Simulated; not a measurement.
**HgF: properties at the relaxed cell**

An exercise on one series of results from a longer session: the logs are not shown, and one member is left open.

Computed with an electronic-structure code (DFT PBE+D3(BJ), scalar-relativistic, plane waves, PAW, unless a step's input says otherwise).

**The system as given**

It takes space group I4/mmm (No. 139, tetragonal). The conventional cell has a = 3.749 Å, b = 3.749 Å, c = 10.945 Å, α = 90.00°, β = 90.00°, γ = 90.00°. Hg (site symmetry 4mm) is surrounded by 1 F at 2.15 Å. F (site symmetry 4mm) has 1 Hg at 2.15 Å as nearest neighbours.

Structure file:

```
CELL_PARAMETERS angstrom
-1.87475 1.87475 5.47226
1.87475 -1.87475 5.47226
1.87475 1.87475 -5.47226
ATOMIC_POSITIONS crystal
Hg 0.11647 0.11647 0.00000
Hg 0.88353 0.88353 0.00000
F 0.31335 0.31335 0.00000
F 0.68665 0.68665 0.00000
```

This cell was relaxed beforehand with the same method: volume 19.23 Å³/atom, gap on the mesh 1.73 eV.

Set-up of the first run:

Contents of input.yaml:

```yaml
crystal:
  lattice:
    - [-1.8747484385, 1.8747484385, 5.4722568064]
    - [1.8747484385, -1.8747484385, 5.4722568064]
    - [1.8747484385, 1.8747484385, -5.4722568064]
  atoms:
    - { symbol: Hg, position: [0.1164726398, 0.1164726398, 0.0] }
    - { symbol: Hg, position: [0.8835273602, 0.8835273602, 0.0] }
    - { symbol: F, position: [0.3133526765, 0.3133526765, 0.0] }
    - { symbol: F, position: [0.6866473235, 0.6866473235, 0.0] }
basis:
  ecutwfc: 500
kpoints:
  mp_grid: { grid: [10, 10, 10] }
  band_path:
    path:
      - [[0.0, 0.0, 0.0], [0.0, 0.0, 0.5], [0.25, 0.25, 0.25], [0.0, 0.5, 0.0], [0.0, 0.0, 0.0], [0.5, 0.5, -0.5], [0.27934223, 0.72065777, -0.27934223]]
      - [[-0.27934223, 0.27934223, 0.27934223], [0.0, 0.0, 0.0]]
      - [[0.0, 0.0, 0.5], [-0.05868445, 0.05868445, 0.5]]
      - [[0.5, 0.5, -0.05868445], [0.5, 0.5, -0.5]]
    npoints: 14
hamiltonian:
  xc: r2scan
scf:
  occupations: { method: gaussian, width: 0.02 }
output:
  forces: true
  stress: true
  eigenvalues: true
  populations: true
  dos: { projected: true, de: 0.02, nscf_kmesh: { grid: [15, 15, 15] } }
  bader: true
```

Steps of the session up to this table: Level of theory: r2SCAN; Seeking the band edges over the whole zone (r2SCAN); Eigenvalues a small step from each edge (r2SCAN); Level of theory: PBE+D3(BJ) with spin-orbit coupling; Band edges anywhere in the zone (PBE+D3(BJ) with spin-orbit coupling); Eigenvalues a small step from each edge (PBE+D3(BJ) with spin-orbit coupling); Level of theory: PBEsol.

One table of the session follows, with a row left open; its other results are not shown here.

```
                              level  gap (eV)  pressure (GPa)
                         PBE+D3(BJ)      1.73             0.0
                             r2SCAN         ?               ?
PBE+D3(BJ) with spin-orbit coupling      1.76            -0.4
                             PBEsol      1.70            -2.3
```

Estimate the missing values for r2SCAN.

The run gave: gap (eV): 1.98; pressure (GPa): -1.8. In the column «gap (eV)» it is the highest.

All at the geometry relaxed with the first.

Time and hardware: 8 of the runs behind this (inputs of 4 atoms) needed 33 s to 3.4 min of wall time each (median 99 s), on one thread of Arm Neoverse V1 (where recorded). For example: PBEsol single point, 87 s; PBE+D3(BJ) cell relaxation, 93 s; PBE+D3(BJ) single point with spin-orbit coupling, 3.3 min; r2SCAN single point, 3.4 min. This isn't a like-for-like benchmark. Some hosts were shared with other jobs. The program was a development build.
